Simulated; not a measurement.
Theory: DFT PBE, scalar-relativistic, plane waves, PAW. All cells share a 420 eV cutoff and Γ-centred k meshes spaced at most about 0.3 Å⁻¹ (about 0.25 or finer for metals, 2π included). No spin polarisation in the final relaxations.

All energies are static (0 K, no zero-point motion).

Compare these two cells of TiH, each relaxed at this level.

1.

Space group P6_3/mmc (No. 194). a = 2.872 Å, b = 2.872 Å, c = 5.265 Å, α = 90.00°, β = 90.00°, γ = 120.00°
```json
{"atom": "Ti", "site": "2a", "symmetry": "-3m.", "x": "0.0000", "y": "0.0000", "z": "0.0000"}
{"atom": "H", "site": "2c", "symmetry": "-6m2", "x": "0.6667", "y": "0.3333", "z": "0.7500"}
```

2.

Space group P4_2/mmc (No. 131). a = 2.949 Å, b = 2.949 Å, c = 4.599 Å, α = 90.00°, β = 90.00°, γ = 90.00°
```
atom  site  symmetry       x       y       z
  Ti    2c      mmm.  0.5000  0.0000  0.5000
   H    2e      -4m2  0.0000  0.0000  0.2500
```

Problem. Which form is favoured at zero pressure, and by what margin per atom?

Solution. Cell 2 is lower, by 227 meV/atom. Cell 1 has the nickel arsenide type, space group P6_3/mmc (No. 194), 9.4 Å³/atom and no gap on its mesh; cell 2 has the cooperite type, space group P4_2/mmc (No. 131), 10.0 Å³/atom and no gap. Counting H atoms around Ti (those within 1.25 times the shortest such distance or 1.15 times the sum of covalent radii), cell 1 has Ti 6 and cell 2 has Ti 4. The lower one is the more open, so pressure narrows the difference. In cell 1, around Ti lie 6 H at 2.12 Å, 2 Ti at 2.63 Å and 6 Ti at 2.87 Å; H is surrounded by 6 Ti at 2.12 Å. In cell 2, Ti has 4 H at 1.87 Å; H has 4 Ti at 1.87 Å and 2 H at 2.30 Å. Origin: cell 1 is a Materials Project cell, relaxed; cell 2 is a Materials Project cell, relaxed.

With hydrogen, zero-point motion can shift such differences by 10 meV/atom or more.

Time and hardware: of two of the runs behind this (PBE cell relaxation; inputs of 4 atoms), the shorter took 25 s of wall time and the longer 31 s, on one thread of Intel Xeon Platinum 8488C (Sapphire Rapids). Launch command: `dft run input.yaml --threads 1 --pin off --max-ram 2560MiB --backend cpu --events-out ev --progress --plain --runs-dir out`. The hosts were shared with other jobs. The program was a development build.
